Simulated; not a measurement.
A (100) slab of FeCo (Pm-3m (No. 221)), 9 planes, outer planes Fe (top) and Fe (bottom), with 9 atoms (Fe5Co4) in a surface cell of A = 7.842 Å², as cut from the bulk:

```
CELL_PARAMETERS angstrom
2.80042 0.00000 0.00000
0.00000 2.80042 0.00000
0.00000 0.00000 26.20167
ATOMIC_POSITIONS crystal
Fe 0.50000 0.50000 0.28624
Co 0.00000 0.00000 0.33968
Fe 0.50000 0.50000 0.39312
Co 0.00000 0.00000 0.44656
Fe 0.50000 0.50000 0.50000
Co 0.00000 0.00000 0.55344
Fe 0.50000 0.50000 0.60688
Co 0.00000 0.00000 0.66032
Fe 0.50000 0.50000 0.71376
```

Level of theory: DFT PBEsol, scalar-relativistic, plane waves, PAW. Plane waves to 420 eV, a k mesh through Γ of 12×12×1 on the computed 9-atom cell and Gaussian smearing (0.10 eV); collinear spin from starting moments 2.99 1.98 2.99 1.98 2.99 1.98 2.99 1.98 2.99 μB. The cell repeats along c with a dipole correction in the vacuum.

The relaxed slab holds 4 formula units of FeCo and 1 further Fe. Against those formula units in the bulk and the further Fe in its standard state it lies 2.968 eV higher. The formation energy of FeCo from the standard states is -0.062 eV a formula unit (uncorrected, no zero-point or thermal terms).

Q: Over what range can the chemical potential of Fe vary, and what is the surface energy at both ends?

A: In contact with the bulk, μ(Fe) + μ(Co) is fixed. With Δμ counted from the standard states, Δμ(Fe) ≤ 0 keeps elemental Fe from forming, and Δμ(Co) ≤ 0 requires Δμ(Fe) ≥ ΔH = -0.062 eV. Other compounds of Fe and Co can narrow this range. Then γ, the mean of both faces, = [2.968 eV − 1.00·Δμ(Fe)]/(2A). At the Fe-rich end (Δμ = 0): 2.968/(2 × 7.842) × 16.02 = 3.03 J/m². At the Fe-poor end: (2.968 + 0.062)/(2 × 7.842) × 16.02 = 3.09 J/m².

Q: How does its energy depend on growth conditions?

A: It carries an excess of Fe, so its energy falls by 1.02 J/m² for each eV that μ(Fe) rises: Fe-rich conditions lower it; whether it appears depends on the other terminations.

Only parallel moments were tried here.

Timing: 6 of the runs behind this took 3.2 s to 2.4 min of wall time each (median 26 s), on 1 to 4 threads of AMD EPYC 9R45 (Zen 5) or Intel Xeon 6975P-C (Granite Rapids), where recorded. For example: PBEsol cell relaxation (2 atoms), 12 s on 2 threads; PBEsol single point (2 runs, 2 to 9 atoms), 3.2 to 73 s each on 2 threads; PBEsol relaxation (9 atoms), 2.4 min on 2 threads. The times give a sense of scale, and aren't a controlled comparison. Some hosts were shared with other jobs. The program was a development build.
